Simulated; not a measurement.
BaO2:

```
Ba O
1.0
    -1.90080    1.90080    3.38930
     1.90080   -1.90080    3.38930
     1.90080    1.90080   -3.38930
Ba O
1 2
Cartesian
  0.0000 0.0000 0.0000
  0.0000 0.0000 4.1302
  0.0000 0.0000 2.6484
```

Program: an electronic-structure code. Alike in all runs: potentials or basis built-in PAW; cell as given.

Problem. Order these runs on this cell by their pressure, lowest first.
A. level r2SCAN; spin SOC, no magnetisation; k mesh 7 × 7 × 7; cutoff (eV) 500; smearing fermi-dirac 0.05 eV; points for each segment of the path 14
B. level PBEsol; spin SOC, no magnetisation; k mesh 7 × 7 × 7; cutoff (eV) 420; smearing fermi-dirac 0.05 eV; points for each segment of the path 14
C. level RPBE; spin off; k mesh 10 × 10 × 10; cutoff (eV) 420; smearing fermi-dirac 0.05 eV; points for each segment of the path 14
D. level PBE; spin off; k mesh 10 × 10 × 10; cutoff (eV) 420; smearing gaussian 0.015 eV

Solution. B (-1.8 GPa), A (1.1 GPa), D (2.9 GPa), C (6.4 GPa).

Caveats: the PAW data sets come from PBE, with cores solved anew for the run's functional, which leaves a small shift of forces and pressure (some runs).

Time and hardware: 4 timed runs behind this (inputs of 3 atoms) needed 3 to 64 s of wall time each, on one thread of Intel Xeon at 2.3 GHz. For example: PBE single point, 3 s; r2SCAN band structure with spin-orbit coupling, 64 s. The times give a sense of scale, and aren't a controlled comparison. The hosts were shared with other jobs. The program was a development build.
